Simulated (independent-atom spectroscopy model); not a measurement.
# MgAlB₄: microprobe k-ratios

Material: MgAlB₄, density 2.942 g/cm³ (from a DFT-relaxed cell). Simulated microprobe data: single-scattering Monte Carlo (8000 tracks, Dirac elastic cross sections, Joy-Luo stopping), k-ratios against notional pure-element standards, absorption on the way out, no fluorescence or Coster-Kronig feeding. H to Be give no line. Absorption of lines under 1 keV comes from tables that are poor there, so their k-ratios are uncertain by tens of per cent; lines near an edge of the matrix are ill-defined too.

Input settings:

```yaml
task: "epma"
elements: ["Mg", "Al", "B"]
counts: [1, 1, 4]
density: 2.942   # g/cm^3
beam_energy: 15.0   # keV
take_off_angle: 52.5   # deg
```

Beam 15 keV at normal incidence, take-off angle 52.5°.

```csv
line,mass share (%),k-ratio,k / mass fraction,escaping fraction,mean depth (nm)
Mg Kα,25.7,0.244,0.95,0.86,700
Al Kα,28.5,0.213,0.75,0.72,690
B Kα,45.7,0.0540,0.12,0.04,770
```

Run: 0.67 s of CPU time on 1 thread of Intel(R) Xeon(R) Processor @ 2.60GHz (shared host), peak memory 0.87 GiB. The time includes the standards where they had not yet been cached.
